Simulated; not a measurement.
CHF3 on a (111) slab of ZrO2 (Fm-3m (No. 225)), 9 planes, outer planes O (top) and O (bottom), 1 a cell of 44.8 Å², relaxed and still whole (its atoms last):

```xyz
41
Lattice="7.1949 0.0000 0.0000 -3.5975 6.2310 0.0000 0.0000 0.0000 27.5590" Properties=species:S:1:pos:R:3 pbc="T T T"
O     1.7987    3.1155    8.0000
O     3.5975    0.0000    8.0000
O    -1.7987    3.1155    8.0000
O     0.0000    0.0000    8.0000
Zr    1.7987    1.0385    8.7343
Zr    0.0000    4.1540    8.7343
Zr    5.3962    1.0385    8.7343
Zr    3.5975    4.1540    8.7343
O     3.5975    2.0770    9.4687
O     1.7987    5.1925    9.4687
O     0.0000    2.0770    9.4687
O    -1.7987    5.1925    9.4687
O     3.5975    4.1540   10.9373
O     5.3962    1.0385   10.9373
O     0.0000    4.1540   10.9373
O     1.7987    1.0385   10.9373
Zr    3.5974    2.0815   11.6661
Zr    1.8004    5.1896   11.6706
Zr   -0.0001    2.0733   11.6500
Zr   -1.8002    5.1898   11.6720
O    -1.8349    3.1226   12.4143
O     0.0008   -0.0365   12.4482
O     1.8342    3.1211   12.4146
O     3.5978    0.0225   12.3784
O    -1.7046    5.1930   13.8480
O    -0.0017    2.1068   13.7568
O     1.7058    5.1927   13.8455
O     3.5984    2.0264   13.8778
Zr   -1.7598    3.1088   14.5718
Zr    0.0027    0.0053   14.6048
Zr    1.7579    3.1054   14.5719
Zr    3.6032    0.0259   14.5421
O     0.0010    4.0280   15.4474
O     1.7075    1.0596   15.3630
O     3.5952    4.1875   15.3097
O     5.4858    1.0569   15.3641
F     3.5876   -0.8051   19.4861
C     3.1790   -1.0015   18.2214
F     3.6631    0.0347   17.4666
F     1.8325   -0.9445   18.1833
H     3.5435   -1.9493   17.8070
```

All numbers below come from DFT PBE+D3(BJ), scalar-relativistic, plane waves, PAW. Plane waves to 420 eV, a k mesh through Γ of 3×3×1 on the computed 41-atom cell and Gaussian smearing (0.05 eV); no spin polarisation. A dipole correction removes the field between periodic images along c.

It binds with 0.26 eV a molecule against the clean slab and the free molecule (no zero-point or thermal terms); its shortest contact is H–O 2.37 Å. Take first-order desorption with no barrier to adsorption, no reaction on the face and an assumed prefactor of 10^13 s⁻¹.

Problem. How long does a molecule stay at 300 K?

Solution. τ = ν⁻¹·exp(E/k_BT) with k_BT = 0.0259 eV: E/k_BT = 10.1, so τ ≈ 2×10^-9 s. At about one hit a site a second (10⁻⁶ mbar) the coverage is near τ × 1 s⁻¹, so a layer needs roughly 4×10^2 mbar.

Problem. Where does its peak lie in a desorption experiment heated at 2 K/s?

Solution. The peak obeys E/(k_B·T_p²) = (ν/β)·exp(−E/k_BT_p). Solving gives T_p ≈ 99 K (E/k_BT_p = 30.4). An error of 0.1 eV in E moves it by about 38 K, and larger molecules have larger prefactors, which lowers it.

Problem. Is this physisorption or chemisorption?

Solution. The tightest contact, F–Zr 2.93 Å, is 1.26 times the sum of covalent radii, and deformation and lateral interaction add up to +0.03 eV; about 0.02 e cross the plane between them. It lies between the two: closer or more distorted than a van der Waals contact, longer than a covalent bond.

The reference crystal is the fluorite-type form of ZrO2, which isn't its usual structure.

Wall times, where recorded: PBE+D3(BJ) cell relaxation (3 atoms), 1.8 s on 4 threads; PBE+D3(BJ) single point (3 runs, 5 to 41 atoms), 2.3 to 34 s each on 8 threads; PBE+D3(BJ) relaxation (4 runs, 5 to 41 atoms), 15 s to 11 min each on 4 to 8 threads. They ran on various Arm Neoverse and Intel Xeon processors. Launch command of the longest: `dft run input.yaml --threads 8 --pin off --max-ram 20480MiB --backend cpu --events-out ev --progress --plain --runs-dir out`. This isn't a like-for-like benchmark. The hosts were shared, and the program was a development build.
